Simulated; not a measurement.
# V (Im-3m): settings compared, part 2 of 2

The steps go on from the part before.

## (4) Relaxation of cell and atoms, RPBE+D3(BJ), collinear spin, ferromagnetic start

input.yaml reads:

```yaml
crystal:
  lattice:
    - [-1.51435, 1.51435, 1.51435]
    - [1.51435, -1.51435, 1.51435]
    - [1.51435, 1.51435, -1.51435]
  atoms:
    - { symbol: V, position: [0.0, 0.0, 0.0], spin: 2.0 }
hamiltonian:
  xc: rpbe
  pseudopotentials: { kind: paw }
  dispersion: d3bj
magnetization:
  spin_polarized: true
kpoints:
  mp_grid: { grid: [12, 12, 12] }
scf:
  occupations: { method: fermi_dirac, width: 0.05 }
output:
  forces: true
  stress: true
  write_density: true
  write_potential: true
  elf: true
  volumetric_format: npy
relax:
  f_tol: 0.01
  max_steps: 40
  cell: { stress_tol: 0.05 }
```

The run is started by

```sh
dft run input.yaml --threads 2 --pin off --max-ram 5632MiB --backend cpu --events-out ev --progress --plain --runs-dir out
```

Wall time 11 s (2 threads of Intel Xeon at 2.70GHz, shared host); peak memory 0.34 GiB.

It converged, with:

```
Free energy                            : -2921.1605 eV
Relaxed volume                         : 10.69 Å³/atom
Relaxed cell                           : a = 2.404 Å, b = 2.404 Å, c = 2.404 Å, α = 109.47°, β = 109.47°, γ = 109.47°
Space group after relaxing (to 0.05 Å) : Im-3m (No. 229)
Energy gained by relaxing              : 557.1 meV/atom
Ionic steps                            : 8
Pressure after relaxing                : 0.0 GPa
Band gap on the k mesh                 : none (metal or under the smearing width)
Net moment                             : 0.00 μB per cell
Absolute moment                        : 0.00 μB per cell
```

The path:
```tsv
step	energy change (eV)	largest force (eV/Å)	volume (Å³)
1	0.0000	0.0000	13.89
2	-0.4486	0.0000	11.96
3	-0.5396	0.0000	10.19
4	-0.5604	0.0000	10.77
5	-0.5611	0.0000	10.69
6	-0.5571	0.0000	10.69
7	-0.5571	0.0000	10.69
8	-0.5571	0.0000	10.69
```

Final structure:
```
V
1.0
    -1.38767    1.38767    1.38767
     1.38767   -1.38767    1.38767
     1.38767    1.38767   -1.38767
V
1
Direct
  0.00000 0.00000 0.00000
```

Levels at points of the mesh, in eV from the Fermi level:
Spin up:
```tsv
k point	band 4	band 5	band 6	band 7	band 8	band 9
(0.00, 0.00, 0.00)	-36.34	-6.95	0.41	0.41	0.41	3.09
(0.00, 0.00, -0.50)	-36.37	-4.08	-1.70	2.72	3.18	3.65
(-0.50, -0.50, -0.50)	-37.54	-4.27	-4.27	4.96	4.96	4.96
```
Spin down:
```csv
k point,band 3,band 4,band 5,band 6,band 7,band 8,band 9,band 10
"(0.00, 0.00, 0.00)",-36.34,-36.34,-6.95,0.41,0.41,0.41,3.09,3.09
"(0.00, 0.00, -0.50)",-36.88,-36.37,-4.08,-1.70,2.72,3.18,3.65,5.52
"(-0.50, -0.50, -0.50)",-37.54,-37.54,-4.27,-4.27,4.96,4.96,4.96,12.71
```

Caveat: the volume moved by over 15 %; the plane-wave basis is chosen anew once the cell has moved, so the energies of steps on either side of that aren't comparable; the volume moved by -23 % from the deposited cell, more than functionals usually miss; pairwise dispersion overbinds metals, which lowers pressure and volume; the PAW data sets come from PBE, with cores solved anew for the run's functional, which leaves a small shift of forces and pressure; the starting moments weren't kept.

## (5) Relaxation of cell and atoms, revPBE+D4, collinear spin, ferromagnetic start

Edit input.yaml of step 4 so:

```diff
@@ -8,5 +8,5 @@
 hamiltonian:
-  xc: rpbe
+  xc: revpbe
   pseudopotentials: { kind: paw }
-  dispersion: d3bj
+  dispersion: d4
 magnetization:
@@ -20,6 +20,2 @@
   stress: true
-  write_density: true
-  write_potential: true
-  elf: true
-  volumetric_format: npy
 relax:
```

Potentials or basis: built-in PAW.

The run is started by

```sh
dft run input.yaml --threads 2 --pin off --max-ram 5632MiB --backend cpu --events-out ev --progress --plain --runs-dir out
```

The program printed:

```text
Warning: RAYON_NUM_THREADS=2 ignored (pool sized by the plan → 2); use --threads N
Engine: dft, x86_64-unknown-linux-gnu
Pseudopotentials: kind: paw
Pseudopotential: V, paw, valence charge 13, recommended cutoff 420 eV (normal), V.paw
Functional definition: revPBE
  parameter kappa = 1.245
  parameter beta = 0.06672455060314922
  exchange = pbe_x(kappa = kappa, mu = beta*pi^2/3)
  correlation = pbe_c(beta = beta)
Crystal: 1 atoms, lattice volume = 13.891 Å³
Basis set: ecut = 420 eV, 249 PW (Γ), exchange–correlation on 36×36×36 points (8 copies of the dense FFT grid, shifted against one another)
Bands: 12, of which v1, the nominal top of the filled ones, is band 7 counted from 1 (6 counted from 0)
Symmetry: 48 space group operations
Space group: Im-3m (ITA 229), of the structure as read, at distance tolerance 2.4e-5 Å
Magnetic group: BNS 229.140 (UNI 1642), of the structure as read, at distance tolerance 2.4e-5 Å
k-points: 72 of 1728
Non-local potential: V, projectors of the file, l = 0: 3, l = 1: 2, l = 2: 3, l = 3: 1
PAW form: soft (Blöchl's): semilocal exchange-correlation on the pseudo side does not see the compensation charge
PAW frozen core: V, regenerated for the run's functional, and the local potential with it (the file was generated under x = pbe(κ = 0.804, μ = 0.2195149727645171), c = pbe(β = 0.06672455060314922))
PAW one-centre angular grid: V, 590 points (default); XC on 64 Gauss nodes
Initial density: superposition of atomic densities (chi_scale 0.1, normalization cell)
Starting moments: Σ|m| = 2 μB on 1 of 1 site
Initial wavefunctions: pseudopotential atomic-orbital guess
Functional: x = revpbe(κ = 1.245, μ = 0.2195149727645171), c = pbe(β = 0.06672455060314922)
SCF iter   1: F=—  HF=-2915.899893 eV  |F-HF|=—  |Δ(HF+E_count)|=         —  Δρ=1.20e-1 (↑1.20e-1 ↓3.84e-2)  dr2=1.35e0  dr2_m=6.84e-1  M=1.097 μB ∫|m|=1.097 μB  β_m=0.30  ethr=3.10e-3  ⟨swp⟩=4.0  Hψ=8015  notcnv=0
Mixer restart at iter 1: flushing history
[... 86 lines left out ...]
SCF converged after 8 iterations
Magnetization: 0.0000 μB (6.5000 up, 6.5000 down)
Absolute magnetization: 0.0000 μB (∫|ρ↑−ρ↓|, with the PAW one-centre terms)
Spin contamination: 0.0000 ħ² per cell (⟨S²⟩ above its minimum at these occupations)
Per-site moments (μB) at R_I (Å): [(1.5886792981000126e-6, 1.0646173002238366)]
Free energy (F): -2916.076648 eV
Harris-Foulkes:  -2916.076648 eV  (|F-HF|=4.55e-13)
Internal energy: -2916.058932 eV  (E = F + TS)
E sigma→0 (E₀):  -2916.067790 eV
Entropy (-TS):   -0.017715 eV (-17.715 meV/atom)
Fermi energy:    16.946294 eV
--- Per-component energies (eV) ---
  E_band       = -139.258006
  E_kinetic    = 337.035014
  E_local      = -880.521960  (includes V_loc(G=0)·N_el)
  E_nonlocal   = -46.345095
  E_hartree    = 406.946279
  E_xc         = -130.844626
  E_vxc        = -165.707999  (∫ρ·V_xc dr)
  E_paw        = -1115.901968  (= ΣΔE_a)
  E_vpaw       = -197.610826  (= ΣTr[D̂ρ^β])
  E_aug_tail   = 0.000260  (compensation charges beyond the density's cutoff)
  E_ewald      = -1485.865468
  E_disp       = -0.524037  (pairwise vdW)
  E_core_change = -0.037333  (= ΣΔE_core)
  E_smearing   = -0.017715  (= −TS)
  E_closure    = 0.000000  (closes the sum)
  Σ components = -2916.076648   (vs F -2916.076648, Δ=0.00e0)
--- Forces (eV/Å), atoms counted from 1 ---
  atom   1  V     -0.00000000    -0.00000000     0.00000000
  max |Σ_I F_I| component: 1.80e-32 eV/Å
--- Stress (GPa, compression-positive) ---
        0.022175       0.000000      -0.000000
        0.000000       0.022175      -0.000000
       -0.000000      -0.000000       0.022175
  P = ⅓ Tr σ = 0.0222 GPa (0.222 kbar)
--- Relaxed structure (4 steps of the walk, 4 accepted, 1 SCFs on fresh bases) ---
  F+E_penalty+E_count = -2916.07664756 eV   max|allowed force component| = 0.000e0 eV/Å   (the final SCF, on the basis selected at the relaxed cell)
  cell:  # Å, volume = 13.2339 Å³
    - [-1.4900777814985806, 1.4900777814985806, 1.4900777814985808]
    - [1.4900777814985806, -1.4900777814985806, 1.4900777814985808]
    - [1.4900777814985806, 1.4900777814985806, -1.4900777814985808]
  atoms:
    - { symbol: V, position: [0.0, 0.0, 0.0] }
```

Run time: 8 s. Hardware: 2 threads of Intel Xeon at 2.70GHz, shared host; peak memory 0.33 GiB.

Results:

```yaml
Free_energy: -2916.0766 eV
Relaxed_volume: 13.23 Å³/atom
Relaxed_cell: a = 2.581 Å, b = 2.581 Å, c = 2.581 Å, α = 109.47°, β = 109.47°, γ = 109.47°
Space_group_after_relaxing_to_0.05_Å: Im-3m (No. 229)
Energy_gained_by_relaxing: 17.3 meV/atom
Ionic_steps: 5
Pressure_after_relaxing: 0.0 GPa
Net_moment: 0.00 μB per cell
Absolute_moment: 0.00 μB per cell
```

Step by step:
```
step  energy change (eV)  largest force (eV/Å)  volume (Å³)
   1              0.0000                0.0000        13.89
   2             -0.0175                0.0000        13.14
   3             -0.0178                0.0000        13.24
   4             -0.0178                0.0000        13.23
   5             -0.0173                0.0000        13.23
```

Final structure:
```
V
1.0
    -1.49008    1.49008    1.49008
     1.49008   -1.49008    1.49008
     1.49008    1.49008   -1.49008
V
1
Cartesian
  0.0000 0.0000 0.0000
```

Caveat: the plane-wave basis is chosen anew once the cell has moved, so the energies of steps on either side of that aren't comparable; the PAW data sets come from PBE, with cores solved anew for the run's functional, which leaves a small shift of forces and pressure; the starting moments weren't kept.

## (6) The runs side by side

```csv
level,gap on the mesh (eV),pressure (GPa),moment (μB),relaxed volume (Å³/atom)
PBE+D3(BJ),-,0.0,0.00,12.84
PBE+D4,none,0.0,0.00,13.18
RPBE+D3(BJ),none,0.0,0.00,10.69
revPBE+D4,-,0.0,0.00,13.23
```

Alike in all rows: task relaxation of cell and atoms; potentials or basis built-in PAW; spin collinear, ferromagnetic start; cell relaxed; k mesh 12 × 12 × 12; cutoff (eV) 420; smearing fermi-dirac 0.05 eV.

Caveats: the plane-wave basis is chosen anew once the cell has moved, so the energies of steps on either side of that aren't comparable; the starting moments weren't kept; pairwise dispersion overbinds metals, which lowers pressure and volume (some runs); the PAW data sets come from PBE, with cores solved anew for the run's functional, which leaves a small shift of forces and pressure (some runs); the volume moved by over 15 % (some runs); the volume moved by -23 % from the deposited cell, more than functionals usually miss (some runs).

Absolute energies hang on the potentials; compare differences alone.
